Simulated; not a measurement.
AlGaAs2:

```
As Ga Al
1.0
     2.00566    1.15797    6.54588
    -2.00566    1.15797    6.54588
     0.00000   -2.31594    6.54588
As Ga Al
2 1 1
Cartesian
  0.0000 0.0000 7.3588
  0.0000 0.0000 17.1860
  0.0000 0.0000 9.8163
  0.0000 0.0000 0.0047
```

The cell comes from a database or a generator and needn't be the stable form of this composition.

Base run:

| Quantity | Value |
| --- | --- |
| Program | unnamed code |
| Functional | PBE0 |
| Potentials or basis | built-in PAW |
| Cutoff | 420 eV (not typed: the program's choice for these potentials) |
| k mesh | 6 × 6 × 6 |
| Occupations | fermi-dirac, width 0.05 eV |
| Spin | no spin polarisation |

Its results: band gap on the k mesh 2.32 eV, direct; pressure 0.3 GPa.

**Question.** The run is repeated on the same cell with these changes: functional from PBE0 to HSE06. What comes out?

**Answer.** Band gap on the k mesh 1.73 eV, direct; pressure 0.5 GPa.

Caveats: the PAW data sets come from PBE, with cores solved anew for the run's functional, which leaves a small shift of forces and pressure; the thresholds are loose for stress.

Wall times with 4 atoms in the input: HSE06 band structure, 3.1 min; PBE0 band structure, 3.4 min. They ran on one NVIDIA H100 GPU, with 2 threads of AMD EPYC 7R13 (Zen 3). The times give a sense of scale, and aren't a controlled comparison. The hosts were shared, so the times are rough. The program was a development build.
